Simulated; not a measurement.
# MoS2 (R3m): further runs

One crystal, MoS2, is run at these levels: LDA, PBE; tasks: relaxation of cell and atoms.

All numbers are computed with an electronic-structure code; they aren't measurements. Logs are shortened: lines on timing, memory, paths and dates and some standing lists are left out, and cuts for length are marked.

## (1) The crystal as given

It takes space group R3m (No. 160, trigonal). The conventional cell has a = 3.160 Å, b = 3.160 Å, c = 18.450 Å, α = 90.00°, β = 90.00°, γ = 120.00°. Mo (site symmetry 3m) is surrounded by 6 S at 2.39 Å. S (site symmetry 3m) has 3 Mo at 2.39 Å as nearest neighbours. S (site symmetry 3m) is surrounded by 3 Mo at 2.39 Å.

Measurements of this composition are mostly on another form, of space group No. 194.

## (2) Relaxation of cell and atoms, LDA

Contents of input.yaml:

```yaml
crystal:
  lattice:
    - [1.58, 0.9122134253, 6.15]
    - [-1.58, 0.9122134253, 6.15]
    - [0.0, -1.8244268506, 6.15]
  atoms:
    - { symbol: Mo, position: [0.0, 0.0, 0.0] }
    - { symbol: S, position: [0.417, 0.417, 0.417] }
    - { symbol: S, position: [0.25, 0.25, 0.25] }
hamiltonian:
  xc: lda
  pseudopotentials: { kind: paw }
kpoints:
  mp_grid: { grid: [10, 10, 10] }
scf:
  occupations: { method: fermi_dirac, width: 0.05 }
output:
  forces: true
  stress: true
  eigenvalues: true
relax:
  f_tol: 0.01
  max_steps: 40
  cell: { stress_tol: 0.05 }
```

Potentials or basis: built-in PAW.

Command:

```console
$ dft run input.yaml --threads 2 --pin off --max-ram 5632MiB --backend cpu --events-out ev --progress --plain --runs-dir out
```

Log:

```text
Warning: RAYON_NUM_THREADS=2 ignored (pool sized by the plan → 2); use --threads N
basis.fft_grid_basis auto: the FFT boxes are laid along the combinations [[1, 0, -1], [0, 1, -1], [0, 0, 1]] of the cell's own vectors, 3.160, 3.160 and 6.415 Å long. The dense box has 24×24×45 points. Along the cell's own vectors, as sized, it would have 45×45×45, 3.52 times as many. Of the 6 symmetry operations that the crystal satisfies within crystal.symmetry.tolerance (time reversal apart; of a slab, those that keep its plane) the dense box along the cell's own vectors carries 6, and the one as laid loses 4 of those. basis.fft_grid_basis: typed keeps the cell's own vectors: state it where this run's energies or levels are differenced outside the engine with another run's, or held beside a run that keeps those vectors.
Engine: dft, x86_64-unknown-linux-gnu
Pseudopotentials: kind: paw
Pseudopotential: Mo, paw, valence charge 14, recommended cutoff 420 eV (normal), Mo.paw
Pseudopotential: S, paw, valence charge 6, recommended cutoff 420 eV (normal), S.paw
Functional definition: SPW92
  exchange = slater_x
  correlation = pw_c
Crystal: 3 atoms, lattice volume = 53.184 Å³
Basis set: ecut = 420 eV, 1011 PW (Γ), FFT grids on a1−a3, a2−a3, a3
Bands: 17, of which v1, the nominal top of the filled ones, is band 13 counted from 1 (12 counted from 0)
Symmetry: 6 space group operations
Space group: R3m (ITA 160), of the structure as read, at distance tolerance 3.8e-5 Å
k-points: 116 of 1000 (time reversal used)
Non-local potential: Mo, projectors of the file, l = 0: 3, l = 1: 2, l = 2: 2, l = 3: 1
Non-local potential: S, projectors of the file, l = 0: 2, l = 1: 2, l = 2: 2
PAW form: soft (Blöchl's): semilocal exchange-correlation on the pseudo side does not see the compensation charge
PAW frozen core: Mo, regenerated for the run's functional, and the local potential with it (the file was generated under x = pbe(κ = 0.804, μ = 0.2195149727645171), c = pbe(β = 0.06672455060314922))
PAW frozen core: S, regenerated for the run's functional, and the local potential with it (the file was generated under x = pbe(κ = 0.804, μ = 0.2195149727645171), c = pbe(β = 0.06672455060314922))
PAW one-centre angular grid: Mo, 590 points (default); XC on 64 Gauss nodes
PAW one-centre angular grid: S, 110 points (default); XC on 64 Gauss nodes
Initial density: superposition of atomic densities (neutral atoms: chi_scale 0, normalization atom), corrected by the library's trained network
Initial wavefunctions: pseudopotential atomic-orbital guess
Functional: x = slater, c = lda
SCF iter   1: F=—  HF=-6584.870350 eV  |F-HF|=—  |Δ(HF+E_count)|=         —  Δρ=7.67e-3  dr2=1.64e-2  ethr=1.77e-3  ⟨swp⟩=5.9  Hψ=10806  notcnv=0
preconditioner: auto → none  [insulator: Δε(μ)=0.874 eV  Ē_g=8.181 eV  σ=0.050 eV  W_gap=1.00  n_scr=16 (ndim 8)  ℏωp=21.6 eV  f_vac=0.016  D(μ)=0.00/eV (n_scr^D=0)  ε∞_Penn≈8.0]
SCF iter   2: F=—  HF=-6584.874865 eV  |F-HF|=—  |Δ(HF+E_count)|=   4.51e-3  Δρ=5.77e-3  dr2=3.43e-2  ethr=6.31e-5  ⟨swp⟩=2.8  Hψ=4575  notcnv=0
SCF iter   3: F=—  HF=-6584.872154 eV  |F-HF|=—  |Δ(HF+E_count)|=   2.71e-3  Δρ=3.90e-3  dr2=1.46e-2  ethr=6.31e-5  ⟨swp⟩=2.0  Hψ=3238  notcnv=0
SCF iter   4: F=—  HF=-6584.870732 eV  |F-HF|=—  |Δ(HF+E_count)|=   1.42e-3  Δρ=1.74e-3  dr2=2.30e-3  ethr=5.60e-5  ⟨swp⟩=1.0  Hψ=1972  notcnv=0
SCF iter   5: F=—  HF=-6584.870482 eV  |F-HF|=—  |Δ(HF+E_count)|=   2.49e-4  Δρ=4.15e-4  dr2=1.16e-4  ethr=8.85e-6  ⟨swp⟩=1.3  Hψ=2009  notcnv=0
SCF iter   6: F=—  HF=-6584.870476 eV  |F-HF|=—  |Δ(HF+E_count)|=   6.89e-6  Δρ=1.12e-4  dr2=3.13e-6  ethr=4.47e-7  ⟨swp⟩=2.3  Hψ=2614  notcnv=0
SCF iter   7: F=—  HF=-6584.870475 eV  |F-HF|=—  |Δ(HF+E_count)|=   5.38e-7  Δρ=3.72e-5  dr2=1.51e-6  ethr=1.20e-8  ⟨swp⟩=2.0  Hψ=3016  notcnv=0
SCF iter   8: F=—  HF=-6584.870475 eV  |F-HF|=—  |Δ(HF+E_count)|=   1.82e-7  Δρ=1.15e-5  dr2=1.32e-7  ethr=5.82e-9  ⟨swp⟩=1.7  Hψ=2529  notcnv=0
SCF iter   9: F=-6584.870475 eV  HF=-6584.870475 eV  |F-HF|=5.45e-10  |Δ(HF+E_count)|=   1.93e-8  Δρ=1.21e-6  dr2=8.11e-10  ethr=3.85e-10  ⟨swp⟩=4.5  Hψ=6529  notcnv=0
SCF 1 converged in 9 iterations: F = -6584.870475 eV  dr2 = 8.11e-10
relax step   1: F+E_penalty+E_count = -6584.87047484 eV  Δ(F+E_penalty+E_count) = +0.000e0 eV  max|allowed force component| = 8.321e-2 eV/Å  Δτ_max = 0.0000 Å  P = -2.426 GPa  Ω = 53.184 Å³  (9 SCF iters, dr2 threshold 1.00e-7 eV, accepted)
Crystal: 3 atoms, lattice volume = 49.013 Å³
Basis set: ecut = 420 eV, 969 PW (Γ), FFT grids on a1−a3, a2−a3, a3
Initial density: handed on by an earlier stage of this run
Initial wavefunctions: those handed on with the density
iter 1 solved again at ethr=2.74e-4 eV; its pass at ethr=3.10e-3 eV (dr2=7.12e-2 eV) is discarded
SCF iter   1: F=—  HF=-6584.870114 eV  |F-HF|=—  |Δ(HF+E_count)|=         —  Δρ=7.86e-3  dr2=7.20e-2  ethr=2.74e-4  ⟨swp⟩=1.0  Hψ=12480  notcnv=0
preconditioner: auto → none  [insulator: Δε(μ)=0.686 eV  Ē_g=8.403 eV  σ=0.050 eV  W_gap=1.00  n_scr=10 (ndim 8)  ℏωp=22.5 eV  f_vac=0.000  D(μ)=0.00/eV (n_scr^D=0)  ε∞_Penn≈8.2]
SCF iter   2: F=—  HF=-6584.853780 eV  |F-HF|=—  |Δ(HF+E_count)|=   1.63e-2  Δρ=3.39e-3  dr2=7.21e-3  ethr=2.74e-4  ⟨swp⟩=2.7  Hψ=3394  notcnv=0
SCF iter   3: F=—  HF=-6584.852150 eV  |F-HF|=—  |Δ(HF+E_count)|=   1.63e-3  Δρ=1.75e-3  dr2=7.15e-4  ethr=2.77e-5  ⟨swp⟩=2.0  Hψ=2778  notcnv=0
SCF iter   4: F=—  HF=-6584.852007 eV  |F-HF|=—  |Δ(HF+E_count)|=   1.44e-4  Δρ=2.06e-4  dr2=2.80e-5  ethr=2.75e-6  ⟨swp⟩=2.0  Hψ=3016  notcnv=0
SCF iter   5: F=—  HF=-6584.852004 eV  |F-HF|=—  |Δ(HF+E_count)|=   2.47e-6  Δρ=2.89e-5  dr2=5.23e-7  ethr=1.08e-7  ⟨swp⟩=2.4  Hψ=2900  notcnv=0
SCF iter   6: F=-6584.852004 eV  HF=-6584.852004 eV  |F-HF|=4.43e-9  |Δ(HF+E_count)|=   6.18e-8  Δρ=6.09e-6  dr2=1.04e-8  ethr=1.15e-9  ⟨swp⟩=5.9  Hψ=8741  notcnv=0
SCF 2 converged in 6 iterations: F = -6584.852004 eV  dr2 = 1.04e-8
[... 27 lines left out ...]
SCF 4 converged in 6 iterations: F = -6584.888349 eV  dr2 = 3.17e-10
relax step   4: F+E_penalty+E_count = -6584.88834873 eV  Δ(F+E_penalty+E_count) = -1.208e-3 eV  max|allowed force component| = 1.927e-2 eV/Å  Δτ_max = 0.0165 Å  P = -0.009 GPa  Ω = 50.734 Å³  energy of the carried Pulay correction = +2.049e-4 eV  (6 SCF iters, dr2 threshold 3.00e-7 eV, accepted)
Crystal: 3 atoms, lattice volume = 50.711 Å³
iter 1 solved again at ethr=1.45e-7 eV; its pass at ethr=3.10e-3 eV (dr2=3.77e-5 eV) is discarded
SCF iter   1: F=—  HF=-6584.888420 eV  |F-HF|=—  |Δ(HF+E_count)|=         —  Δρ=1.77e-4  dr2=3.30e-5  ethr=1.45e-7  ⟨swp⟩=3.0  Hψ=11919  notcnv=0
preconditioner: auto → none  [insulator: Δε(μ)=0.731 eV  Ē_g=8.319 eV  σ=0.050 eV  W_gap=1.00  n_scr=16 (ndim 8)  ℏωp=22.1 eV  f_vac=0.006  D(μ)=0.00/eV (n_scr^D=0)  ε∞_Penn≈8.1]
SCF iter   2: F=—  HF=-6584.888415 eV  |F-HF|=—  |Δ(HF+E_count)|=   4.99e-6  Δρ=8.05e-5  dr2=3.50e-6  ethr=1.27e-7  ⟨swp⟩=2.3  Hψ=2679  notcnv=0
SCF iter   3: F=—  HF=-6584.888414 eV  |F-HF|=—  |Δ(HF+E_count)|=   5.40e-7  Δρ=2.65e-5  dr2=8.47e-7  ethr=1.35e-8  ⟨swp⟩=2.0  Hψ=2793  notcnv=0
iter 4 did not close the SCF: its close was put off for the readings that it lacked (scf_convergence_deferred on its scf_iter line)
SCF iter   4: F=-6584.888414 eV  HF=-6584.888414 eV  |F-HF|=2.21e-9  |Δ(HF+E_count)|=   1.44e-7  Δρ=6.32e-6  dr2=9.71e-9  ethr=3.26e-9  ⟨swp⟩=2.0  Hψ=2708  notcnv=0
iter 5 did not close the SCF: its close was put off for the readings that it lacked (scf_convergence_deferred on its scf_iter line)
SCF iter   5: F=-6584.888414 eV  HF=-6584.888414 eV  |F-HF|=5.82e-11  |Δ(HF+E_count)|=   1.20e-9  Δρ=9.86e-7  dr2=2.63e-10  ethr=3.73e-11  ⟨swp⟩=2.2  Hψ=2558  notcnv=0
SCF iter   6: F=-6584.888414 eV  HF=-6584.888414 eV  |F-HF|=9.09e-13  |Δ(HF+E_count)|=  9.09e-13  Δρ=1.68e-7  dr2=4.65e-12  ethr=1.01e-12  ⟨swp⟩=1.1  Hψ=5534  notcnv=0
SCF 5 converged in 6 iterations: F = -6584.888414 eV  dr2 = 4.65e-12
relax step   5: F+E_penalty+E_count = -6584.88841389 eV  Δ(F+E_penalty+E_count) = -6.516e-5 eV  max|allowed force component| = 3.491e-3 eV/Å  Δτ_max = 0.0007 Å  P = +0.026 GPa  Ω = 50.711 Å³  energy of the carried Pulay correction = +2.069e-4 eV  (6 SCF iters, dr2 threshold 1.31e-7 eV, accepted)
Initial wavefunctions: pseudopotential atomic-orbital guess (no wavefunctions were taken with the density)
iter 1 solved again at ethr=2.13e-7 eV; its pass at ethr=3.10e-3 eV (dr2=5.53e-5 eV) is discarded
SCF iter   1: F=—  HF=-6584.888235 eV  |F-HF|=—  |Δ(HF+E_count)|=         —  Δρ=3.27e-5  dr2=5.48e-8  ethr=2.13e-7  ⟨swp⟩=3.1  Hψ=16478  notcnv=0
preconditioner: auto → none  [insulator: Δε(μ)=0.731 eV  Ē_g=8.318 eV  σ=0.050 eV  W_gap=1.00  n_scr=16 (ndim 8)  ℏωp=22.1 eV  f_vac=0.006  D(μ)=0.00/eV (n_scr^D=0)  ε∞_Penn≈8.1]
SCF iter   2: F=—  HF=-6584.888236 eV  |F-HF|=—  |Δ(HF+E_count)|=   1.18e-6  Δρ=1.62e-5  dr2=1.37e-8  ethr=2.11e-10  ⟨swp⟩=2.1  Hψ=3350  notcnv=0
SCF iter   3: F=—  HF=-6584.888236 eV  |F-HF|=—  |Δ(HF+E_count)|=   1.80e-8  Δρ=1.84e-6  dr2=4.95e-9  ethr=5.25e-11  ⟨swp⟩=2.0  Hψ=2784  notcnv=0
SCF iter   4: F=—  HF=-6584.888236 eV  |F-HF|=—  |Δ(HF+E_count)|=   1.30e-9  Δρ=3.84e-7  dr2=5.56e-11  ethr=1.90e-11  ⟨swp⟩=2.0  Hψ=2784  notcnv=0
iter 5 did not close the SCF: its close was put off for the readings that it lacked (scf_convergence_deferred on its scf_iter line)
SCF iter   5: F=-6584.888236 eV  HF=-6584.888236 eV  |F-HF|=1.82e-12  |Δ(HF+E_count)|=  6.37e-12  Δρ=9.21e-8  dr2=3.17e-12  ethr=1.00e-12  ⟨swp⟩=2.1  Hψ=2753  notcnv=0
SCF iter   6: F=-6584.888236 eV  HF=-6584.888236 eV  |F-HF|=0.00e0  |Δ(HF+E_count)|=  9.09e-13  Δρ=1.71e-8  dr2=5.23e-14  ethr=1.00e-12  ⟨swp⟩=4.0  Hψ=8334  notcnv=0
SCF 6 converged in 6 iterations: F = -6584.888236 eV  dr2 = 5.23e-14
relax step   6: F+E_penalty+E_count = -6584.88823640 eV  Δ(F+E_penalty+E_count) = +1.775e-4 eV  max|allowed force component| = 3.507e-3 eV/Å  Δτ_max = 0.0000 Å  P = +0.024 GPa  Ω = 50.711 Å³  stress off target by 2.77e-2 GPa  SCF on the basis re-selected at this cell (its energy is not comparable with the rows above)  (6 SCF iters)
basis re-selected at this cell: Δ(F+E_penalty+E_count) = +1.775e-4 eV, ΔP = -0.002 GPa vs the last step (what re-selecting the basis moved, of the pressure what is left beyond the Pulay correction that the steps carried, after the strain that the cell walked since its last selection, with what the two solves' SCF thresholds leave and, on support functions, any second-order correction that the steps lacked; it is no measure of the basis error at this ecutwfc). This SCF's stress stands 2.77e-2 GPa from its target on what of the cell is left free (relax.cell.stress_tol is 5.00e-2 GPa) and its largest allowed force component is 3.51e-3 eV/Å (relax.f_tol is 1.00e-2 eV/Å): within both
SCF converged after 6 iterations
Free energy (F): -6584.888236 eV
Harris-Foulkes:  -6584.888236 eV  (|F-HF|=0.00e0)
Internal energy: -6584.888231 eV  (E = F + TS)
E sigma→0 (E₀):  -6584.888234 eV
Entropy (-TS):   -0.000005 eV (-0.002 meV/atom)
Fermi energy:    12.033260 eV
--- Per-component energies (eV) ---
  E_band       = -139.573276
  E_kinetic    = 659.803584
  E_local      = -1870.909404  (includes V_loc(G=0)·N_el)
  E_nonlocal   = 206.439390
  E_hartree    = 715.059957
  E_xc         = -377.008613
  E_vxc        = -406.821680  (∫ρ·V_xc dr)
  E_paw        = -4226.890643  (= ΣΔE_a)
  E_vpaw       = -158.205096  (= ΣTr[D̂ρ^β])
  E_aug_tail   = 0.000021  (compensation charges beyond the density's cutoff)
  E_ewald      = -1692.161734
  E_core_change = 0.779211  (= ΣΔE_core)
  E_smearing   = -0.000005  (= −TS)
  E_closure    = 0.000000  (closes the sum)
  Σ components = -6584.888236   (vs F -6584.888236, Δ=0.00e0)
--- Forces (eV/Å), atoms counted from 1 ---
  atom   1  Mo    -0.00000000    -0.00000000     0.00023911
  atom   2  S     -0.00000000     0.00000000     0.00326811
  atom   3  S      0.00000000    -0.00000000    -0.00350750
  max |Σ_I F_I| component: 2.80e-7 eV/Å
--- Stress (GPa, compression-positive) ---
        0.021952       0.000000       0.000000
        0.000000       0.021952       0.000000
        0.000000       0.000000       0.027733
  P = ⅓ Tr σ = 0.0239 GPa (0.239 kbar)
--- Band table (eV; the first three rows and the last of 116) ---
  k-point 0: bands = ["-49.7592", "-24.0159", "-23.7275", "-23.7275", "-3.6166", "-1.7408", "4.3566", "8.2177", "8.2177", "9.3619", "9.3619", "10.2353", "10.5776", "13.7003", "13.7003", "14.1598", "14.1598"]
  k-point 1: bands = ["-49.7546", "-24.0070", "-23.7725", "-23.7377", "-3.4518", "-1.6940", "4.5471", "7.8825", "8.3886", "8.8286", "9.1109", "10.2281", "10.7421", "13.5856", "13.6747", "13.9204", "14.0321"]
  k-point 2: bands = ["-49.7424", "-23.9835", "-23.8889", "-23.7641", "-2.9912", "-1.5627", "4.9961", "7.1851", "7.8989", "8.5712", "8.8538", "10.1176", "10.3850", "12.8922", "13.6380", "13.9862", "14.4716"]
  k-point 115: bands = ["-49.7592", "-24.0161", "-23.7275", "-23.7275", "-3.2496", "-2.3517", "5.6316", "7.7942", "8.1970", "8.1970", "9.4026", "9.4026", "11.7087", "13.8341", "13.8341", "13.9713", "13.9713"]
--- Relaxed structure (5 steps of the walk, 4 accepted, 1 SCFs on fresh bases) ---
  F+E_penalty+E_count = -6584.88823640 eV   max|allowed force component| = 3.507e-3 eV/Å   (the final SCF, on the basis selected at the relaxed cell)
  cell:  # Å, volume = 50.7109 Å³
    - [1.5630679687545395, 0.9024377125221144, 5.991768950110319]
    - [-1.5630679687545395, 0.9024377125221144, 5.991768950110319]
    - [5.445278517808087e-34, -1.8048754250442287, 5.991768950110319]
  atoms:
    - { symbol: Mo, position: [8.481268182749834e-5, 8.481268182749834e-5, 8.481268182749831e-5] }
    - { symbol: S, position: [0.41979010779330284, 0.41979010779330284, 0.41979010779330284] }
    - { symbol: S, position: [0.24712507952486973, 0.24712507952486973, 0.24712507952486973] }
```

It took 28 s on 2 threads of AMD EPYC 7R43 (Zen 3), shared host; peak memory 0.49 GiB.

Results:

```
Free energy                            : -6584.8882 eV
Relaxed volume                         : 16.90 Å³/atom
Relaxed cell                           : a = 6.258 Å, b = 6.258 Å, c = 6.258 Å, α = 28.93°, β = 28.93°, γ = 28.93°
Space group after relaxing (to 0.05 Å) : R3m (No. 160)
Energy gained by relaxing              : 5.9 meV/atom
Ionic steps                            : 5
Pressure after relaxing                : 0.0 GPa
Largest force after relaxing           : 0.004 eV/Å
Band gap on the k mesh                 : 0.73 eV, indirect (least direct gap 2.05 eV)
```

Forces in eV/Å, atoms in the order of the input:
```
Mo   0.000  0.000  0.000
S    0.000  0.000  0.003
S    0.000  0.000 -0.004
```

The path:
| step | energy change (eV) | largest force (eV/Å) | volume (Å³) |
| --- | --- | --- | --- |
| 1 | 0.0000 | 0.0832 | 53.18 |
| 2 | -0.0167 | 0.0477 | 51.41 |
| 3 | -0.0179 | 0.0193 | 50.73 |
| 4 | -0.0179 | 0.0035 | 50.71 |
| 5 | -0.0178 | 0.0035 | 50.71 |

Final structure:
```
Mo S
1.0
     1.56307    0.90244    5.99177
    -1.56307    0.90244    5.99177
     0.00000   -1.80488    5.99177
Mo S
1 2
Direct
  0.00008 0.00008 0.00008
  0.41979 0.41979 0.41979
  0.24713 0.24713 0.24713
```

Levels at points of the mesh, in eV from the valence-band top:
```
              k point  band 10  band 11  band 12  band 13  band 14  band 15  band 16  band 17
   (0.00, 0.00, 0.00)    -2.35    -2.35    -1.47    -1.13     1.99     1.99     2.45     2.45
  (0.00, 0.00, -0.50)    -4.15    -2.44    -1.63    -1.60     1.63     1.97     3.36     3.44
 (0.00, -0.50, -0.50)    -4.04    -3.16    -1.87    -1.41     1.56     2.15     2.89     3.96
(-0.50, -0.50, -0.50)    -3.51    -2.31    -2.31     0.00     2.13     2.13     2.26     2.26
```

Caveat: the plane-wave basis is chosen anew once the cell has moved, so the energies of steps on either side of that aren't comparable; the PAW data sets come from PBE, with cores solved anew for the run's functional, which leaves a small shift of forces and pressure.

## (3) Relaxation of cell and atoms, PBE

Edit input.yaml of step 2 so:

```diff
@@ -10,3 +10,3 @@
 hamiltonian:
-  xc: lda
+  xc: pbe
   pseudopotentials: { kind: paw }
```

Potentials or basis: built-in PAW.

Command:

```console
$ dft run input.yaml --threads 2 --pin off --max-ram 5632MiB --backend cpu --events-out ev --progress --plain --runs-dir out
```

Wall time 72 s (2 threads of AMD EPYC 7R43 (Zen 3), shared host); peak memory 0.51 GiB.

It converged, with:

```yaml
Free_energy: -6762.8205 eV
Relaxed_volume: 21.69 Å³/atom
Relaxed_cell: a = 7.631 Å, b = 7.631 Å, c = 7.631 Å, α = 24.09°, β = 24.09°, γ = 24.09°
Space_group_after_relaxing_to_0.05_Å: R3m (No. 160)
Energy_gained_by_relaxing: 22.7 meV/atom
Ionic_steps: 14
Pressure_after_relaxing: 0.0 GPa
Band_gap_on_the_k_mesh: 1.57 eV, indirect (least direct gap 1.92 eV)
```

The path:
```
step  energy change (eV)  largest force (eV/Å)  volume (Å³)
   1              0.0000                0.5212        53.18
   2             -0.0451                0.1146        57.58
   3             -0.0564                0.1017        58.12
   4             -0.0605                0.0527        59.18
   5             -0.0628                0.0037        60.81
   6             -0.0629                0.0019        61.15
   7             -0.0629                0.0004        61.25
   8             -0.0660                0.0002        61.25
   9             -0.0670                0.0045        62.37
  10             -0.0676                0.0258        63.99
  11             -0.0676                0.0053        64.37
  12             -0.0676                0.0085        65.07
  13             -0.0676                0.0008        65.07
  14             -0.0681                0.0007        65.07
```

Final structure:
```yaml
crystal:
  lattice:
    - [1.59264, 0.91951, 7.40561]
    - [-1.59264, 0.91951, 7.40561]
    - [0.00000, -1.83903, 7.40561]
  atoms:
    - { symbol: Mo, position: [0.00011, 0.00011, 0.00011] }
    - { symbol: S, position: [0.40377, 0.40377, 0.40377] }
    - { symbol: S, position: [0.26312, 0.26312, 0.26312] }
```

Levels at points of the mesh, in eV from the valence-band top:
```tsv
k point	band 10	band 11	band 12	band 13	band 14	band 15	band 16	band 17
(0.00, 0.00, 0.00)	-1.72	-1.72	-1.67	-0.40	2.54	2.54	2.80	2.80
(0.00, 0.00, -0.50)	-3.37	-2.02	-1.18	-0.86	2.02	2.51	3.71	4.06
(0.00, -0.50, -0.50)	-3.36	-2.12	-1.20	-0.82	2.02	2.54	3.57	4.11
(-0.50, -0.50, -0.50)	-2.26	-1.71	-1.71	0.00	2.55	2.55	2.79	2.79
```

Caveat: the volume moved by over 15 %; the plane-wave basis is chosen anew once the cell has moved, so the energies of steps on either side of that aren't comparable.
